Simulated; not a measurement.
# HgTe (Coloradoite): equation of state with revPBE

Crystal: HgTe (Coloradoite).

```
Hg Te
1.0
     0.00000    3.21450    3.21450
     3.21450    0.00000    3.21450
     3.21450    3.21450    0.00000
Hg Te
1 1
Direct
  0.00000 0.00000 0.00000
  0.75000 0.75000 0.75000
```

```yaml
Program: an electronic-structure code
Task: equation of state
Functional: revPBE
Potentials_or_basis: built-in PAW
Cutoff: 420 eV
Density_cutoff: 1680 eV
k_mesh: 7 × 7 × 7
Occupations: fermi-dirac, width 0.05 eV
Spin: no spin polarisation
```

```yaml
Equilibrium_volume: "38.08 Å³/atom (rough: see the caveat)"
Bulk_modulus: 30 GPa (rough)
```

Energy against volume, from the lowest point:
```csv
volume (Å³/atom),energy (meV/atom)
31.223,149.58
31.887,111.62
32.551,79.64
33.215,53.03
33.880,31.21
34.544,13.67
35.208,0.00
```

All runs of the series together: 14 s on 2 threads of Arm Neoverse V1 (shared host).

Caveat: the potentials were made for another functional, which shifts forces and pressure; the minimum lies near or beyond the end of the volumes run. Spin-orbit coupling is left out, which matters for the levels of Hg, Te.
